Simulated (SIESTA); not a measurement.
BaFeO3 under changes of volume

One of the cells (12.993 Å³/atom); the others are scaled copies at fixed shape and fractional positions:

```xyz
5
Lattice="4.0200 0.0000 0.0000 0.0000 4.0200 0.0000 0.0000 0.0000 4.0200" Properties=species:S:1:pos:R:3 pbc="T T T"
Ba    0.0000    0.0000    0.0000
Fe    2.0100    2.0100    2.0100
O     2.0100    0.0000    2.0100
O     0.0000    2.0100    2.0100
O     2.0100    2.0100    0.0000
```

| Property | Result |
| --- | --- |
| Program | SIESTA 5.4.2 |
| Functional | LDA |
| Potentials or basis | PseudoDojo 0.4 standard (LDA files) |
| Basis | DZP (energy shift 0.003 Ry; two zetas on semicore shells; d shell added on Ba) |
| Grid cutoff | 800 Ry |
| Energy shift | 0.003 Ry |
| k mesh | 5 × 5 × 5 |
| Occupations | fermi-dirac, width 0.05 eV |
| Spin | collinear spin, ferromagnetic start |
| Starting moments | [0.0, 3.0, 0.0, 0.0, 0.0] μB |

```tsv
volume (Å³/atom)	energy over the lowest point (meV/atom)	pressure (GPa)	moment (μB per cell)
12.213	0.00	-8.5	3.63
12.473	15.22	-11.0	3.72
12.733	34.93	-13.5	3.74
12.993	58.57	-15.7	3.75
13.253	?	?	?
13.513	115.77	-19.3	3.76
13.773	148.53	-20.9	3.77
```

Q: What does the run at 13.253 Å³/atom give?

A: Energy over the lowest point 85.69 meV/atom; pressure -17.7 GPa; moment 3.76 μB per cell.

Worked out: A Birch-Murnaghan fit of order 3 (a polynomial in V^(-2/3)) to the other rows has no minimum within the range. It gives 85.66 meV/atom at 13.253 Å³/atom, against the run's 85.69, and -dE/dV = -17.7 GPa, against -17.7. A parabola through the other rows of the moment, of slope 0.0239 μB per Å³/atom there, gives 3.77 μB, against the run's 3.76.

Energies are extrapolated to zero smearing.

Caveats: this set's barium file shifts pressures by up to 1 GPa against other sets; short orbitals over semicore shells can move pressures by several GPa; the basis of atomic orbitals isn't converged, which shifts pressures, moduli and gaps; a cell with one magnetic atom can't hold antiferromagnetic order, which such compounds often take.

Run times: 6 of the runs behind this (LDA single point; inputs of 5 atoms) took 2.4 to 2.9 min of wall time each (median 2.5 min), on one thread of Intel Xeon 6975P-C (Granite Rapids). Launch command of the longest: `siesta BaFeO3.fdf > BaFeO3.out 2>&1`. The hosts were shared, so the times are rough.
